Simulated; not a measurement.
Runs of the program on CuAu. Symmetry: R-3m, No. 166, trigonal system. Conventional cell: a = 2.886 Å, b = 2.886 Å, c = 12.769 Å, α = 90.00°, β = 90.00°, γ = 120.00°. Around Au (site symmetry -3m) lie 6 Cu at 2.70 Å and 6 Au at 2.89 Å. Cu (site symmetry -3m) has 6 Au at 2.70 Å and 6 Cu at 2.89 Å as nearest neighbours. The cell comes from a database or a generator and needn't be the stable form of this composition.

```csv
task,level,potentials or basis,cutoff (eV),basis error allowed,pressure (GPa),V0 of scaled cells (Å³/atom),B0 (GPa)
band structure,PBEsol,all-electron PAW datasets made for the crystal,280,-,-8.1,-,-
band structure,PBEsol,"all-electron LAPW, scalar-relativistic",273,0.001 eV/atom,-8.1,-,-
band structure,PBEsol,"all-electron LAPW, inner shells corrected to Dirac's equation",273,0.001 eV/atom,-8.0,-,-
band structure,LDA,"all-electron LAPW, scalar-relativistic",273,0.001 eV/atom,(b),-,-
equation of state,PBEsol,"all-electron LAPW, scalar-relativistic",-,0.001 eV/atom,-,14.50,167
equation of state,r2SCAN,"all-electron LAPW, scalar-relativistic",-,0.001 eV/atom,-,14.84,153
band structure,PBEsol,"all-electron LAPW, non-relativistic",273,0.001 eV/atom,(a),-,-
```

Alike in all rows: no spin polarisation; cell as given; k mesh 11 × 11 × 11; smearing fermi-dirac 0.05 eV.

Task: Estimate the missing entries.

Result: (a) 8.5; (b) -12.8.

Caveats: the cell was scaled at fixed shape and fractional positions, which overstates the stiffness of a crystal with free parameters, most of all of layers and chains (some runs); relativity is left out, which matters for the heavier elements (some runs).

Not every run made on this cell is shown here.

Wall time of the runs with 2 atoms in the input: LDA band structure, 90 s; PBEsol band structure (4 runs), 2.6 to 3.9 min each; PBEsol equation of state, 7.3 min; r2SCAN equation of state, 8.3 min. They ran on one thread of Intel Xeon at 2.5 GHz (Skylake/Cascade Lake) or Intel Xeon at 2.7 GHz. This isn't a like-for-like benchmark. The hosts were shared, and the program was a development build.
